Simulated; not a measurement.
# Does relaxation matter for the field gradients of ZrSe2?

Start: a Materials Project structure (computed, not necessarily an observed phase), atoms as given.

```yaml
crystal:
  lattice:
    - [3.81115, 0.00000, 0.00000]
    - [-1.90558, 3.30055, 0.00000]
    - [0.00000, 0.00000, 6.39991]
  atoms:
    - { symbol: Zr, position: [0.00000, 0.00000, 0.00000] }
    - { symbol: Se, position: [0.66667, 0.33333, 0.75588] }
    - { symbol: Se, position: [0.33333, 0.66667, 0.24412] }
```

Atom numbers follow the list; atoms alike are taken as one site, whose name carries the number of the first.

Computed with an electronic-structure code: DFT, PBE, plane waves and PAW, scalar-relativistic, 420 eV cutoff, Γ-centred 10×10×5 k-points, Fermi–Dirac smearing 0.01 eV.

The largest force at the start is 0.12 eV/Å. Relaxing the ions at fixed cell moves them by 0.012 Å at most (atom 2, Se) and 0.010 Å rms. End positions:

```
CELL_PARAMETERS angstrom
3.81115 0.00000 0.00000
-1.90558 3.30055 0.00000
0.00000 0.00000 6.39991
ATOMIC_POSITIONS crystal
Zr 0.00000 0.00000 0.00000
Se 0.66667 0.33333 0.75396
Se 0.33333 0.66667 0.24604
```

| site | atom | moved (Å) | first shell before | first shell after | V_zz before (10²¹ V/m²) | η before |
| --- | --- | --- | --- | --- | --- | --- |
| Zr | 1 | 0.000 | 6 Se at 2.70 Å | 6 Se at 2.71 Å | -2.30 | 0.00 |
| Se | 2 | 0.012 | 3 Zr at 2.70 Å | 3 Zr at 2.71 Å | -0.58 | 0.00 |

Problem. How do the gradients change?

Solution. 

```tsv
site	atom	V_zz after	η after	change of V_zz
Zr	1	-2.38	0.00	-0.08
Se	2	-0.40	0.00	+0.18
```

The largest change of V_zz is on Se, from -0.58 to -0.40. In per cent, |V_zz| changes by +4 on Zr, -31 on Se (all sites that start above 0.5).

Without spin–orbit coupling (the program notes it for Zr) the gradients can shift by some per cent, and by up to a factor of two, as the program warns.
Before: With a gap of 0.5 eV on this mesh, small gradients can still move by 0.1 × 10²¹ V/m² or more as the k-mesh gets denser.
After: With a gap of 0.4 eV on this mesh, small gradients can still move by 0.1 × 10²¹ V/m² or more as the k-mesh gets denser.

Of two timed runs behind this (inputs of 3 atoms), the shorter needed 9.7 s of wall time and the longer 20 s, on one thread of Arm Neoverse V2. Launch command: `dft run input.yaml --threads 1 --pin off --max-ram 3072MiB --backend cpu --events-out ev --progress --plain --runs-dir out`. The hosts were shared with other jobs. The program was a development build.
